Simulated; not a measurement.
The system is RbVF3.

```
CELL_PARAMETERS angstrom
4.18200 0.00000 0.00000
0.00000 4.18200 0.00000
0.00000 0.00000 4.18200
ATOMIC_POSITIONS crystal
Rb 0.00000 0.00000 0.00000
V 0.50000 0.50000 0.50000
F 0.50000 0.00000 0.50000
F 0.00000 0.50000 0.50000
F 0.50000 0.50000 0.00000
```

Base run:

| Item | Value |
| --- | --- |
| Program | unnamed code |
| Functional | PBE |
| Potentials or basis | built-in PAW |
| Cutoff | 420 eV (not typed: the program's choice for these potentials) |
| k mesh | 6 × 6 × 6 |
| Occupations | fermi-dirac, width 0.05 eV |
| Spin | collinear spin, ferromagnetic start |
| Starting moments | [0.0, 1.0, 0.0, 0.0, 0.0] μB |
| Fixed moment | 1 μB |

Its results: pressure -0.5 GPa; site moments Rb +0.00; V +0.76; F +0.01 μB.

Problem. The run is repeated on the same cell with these changes: fixed moment from 1 μB to 2.5 μB; moments at the start from [0.0, 1.0, 0.0, 0.0, 0.0] to [0.0, 2.5, 0.0, 0.0, 0.0]. What comes out?

Solution. Pressure 1.5 GPa; site moments Rb +0.00; V +1.88; F +0.03 μB.

Caveats: the total moment is fixed, so each spin has its own Fermi level; the thresholds are loose for stress.

Of two timed runs behind this (PBE single point; inputs of 5 atoms), the shorter needed 3 s of wall time and the longer 3.5 s, on 2 threads of AMD EPYC 7R43 (Zen 3). The hosts were shared with other jobs. The program was a development build.
